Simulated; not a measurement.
# HgTe: convergence with smearing width

Input of the first run (smearing width 0.3 eV); the others differ in this setting and in those tied to it:

input.yaml

```yaml
crystal:
  lattice:
    - [-3.045603, 3.045603, 1.55941]
    - [3.045603, -3.045603, 1.55941]
    - [3.045603, 3.045603, -1.55941]
  atoms:
    - { symbol: Hg, position: [0.758644, 0.254325, 0.504302] }
    - { symbol: Te, position: [-0.004947, -0.003037, -0.001752] }
hamiltonian:
  xc: pbe
  pseudopotentials: { kind: nc, accuracy: standard }
kpoints:
  mp_grid: { grid: [7, 7, 5] }
scf:
  occupations: { method: fermi_dirac, width: 0.3 }
output:
  forces: true
  stress: true
  eigenvalues: true
```

Potentials or basis: PseudoDojo standard (PBE files).

Run with:

```console
$ dft run input.yaml --threads 2 --pin off --max-ram 5632MiB --backend cpu --events-out ev --progress --plain --runs-dir out
```

The cell isn't the ideal one: atoms moved at random, drawn with an rms of 0.05 Å.

The cell comes from a database or a generator and needn't be the stable form of this composition.

Hardware: 2 threads of Arm Neoverse V1, with other jobs on the host.

Problem. The values tried are 0.3 eV, 0.2 eV, 0.15 eV, 0.1 eV, 0.05 eV, 0.025 eV, 0.01 eV, 0.005 eV, loosest first. From which on does the energy stay within 1 meV/atom of the tightest run that finished?

Solution. From 0.2 eV on.

```csv
smearing width,"energy less the tightest run, at zero smearing (meV/atom)",pressure (GPa),largest force (eV/Å),SCF cycles,CPU time (s),peak memory (GiB)
0.3 eV,2.63,0.16,0.064,7,54,0.65
0.2 eV,0.24,-0.12,0.065,7,52,0.64
0.15 eV,0.05,-0.20,0.067,7,49,0.62
0.1 eV,0.20,-0.25,0.068,7,49,0.64
0.05 eV,0.24,-0.29,0.069,7,49,0.64
0.025 eV,0.10,-0.29,0.070,7,48,0.63
0.01 eV,0.01,-0.28,0.071,7,48,0.62
0.005 eV,0.00,-0.28,0.071,7,48,0.62
```

Against the tightest run, the pressure stays within 0.1 GPa from 0.15 eV on; the largest force stays within 0.005 eV/Å from 0.15 eV on. Narrower smearing needs a denser k mesh, so at a fixed mesh the narrowest width isn't the most accurate. The tightest run that finished is the yardstick and may itself not be fully converged.

Spin-orbit coupling is left out, which matters for the levels of Hg, Te.
